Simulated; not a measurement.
YSe:

```
CELL_PARAMETERS angstrom
0.00000 2.85150 2.85150
2.85150 0.00000 2.85150
2.85150 2.85150 0.00000
ATOMIC_POSITIONS crystal
Y 0.50000 0.50000 0.50000
Se 0.00000 0.00000 0.00000
```

| Property | Result |
| --- | --- |
| Program | unnamed code |
| Task | relaxation of cell and atoms |
| Functional | LDA |
| Potentials or basis | built-in PAW |
| Cutoff | 420 eV (not typed: the program's choice for these potentials) |
| k mesh | 8 × 8 × 8 |
| Occupations | fermi-dirac, width 0.05 eV |
| Spin | no spin polarisation |

At the start: volume 23.19 Å³/atom.

Problem. How do energy, volume and symmetry change on relaxing?

Solution. It ends after 4 steps and the volume is 22.47 Å³/atom (-3.1 %); space group Fm-3m (No. 225, to 0.05 Å).

Step by step:
```csv
step,energy change (eV),largest force (eV/Å),volume (Å³)
1,0.0000,0.0000,46.37
2,-0.0125,0.0000,45.04
3,-0.0126,0.0000,44.94
4,-0.0125,0.0000,44.94
```

Final structure:
```xyz
2
Lattice="0.0000 2.8218 2.8218 2.8218 0.0000 2.8218 2.8218 2.8218 0.0000" Properties=species:S:1:pos:R:3 pbc="T T T"
Y     2.8218    2.8218    2.8218
Se    0.0000    0.0000    0.0000
```

Caveat: the plane-wave basis is chosen anew once the cell has moved, so the energies of steps on either side of that aren't comparable; the PAW data sets come from PBE, with cores solved anew for the run's functional, which leaves a small shift of forces and pressure.

Cost: the LDA cell relaxation behind this (2 atoms in its input) needed 8.1 s (wall time) on 2 threads of AMD EPYC 7571, with a peak memory of 0.38 GiB. The command was `dft run input.yaml --threads 2 --pin off --max-ram 5632MiB --backend cpu --events-out ev --progress --plain --runs-dir out`. The host was shared with other jobs. The program was a development build.
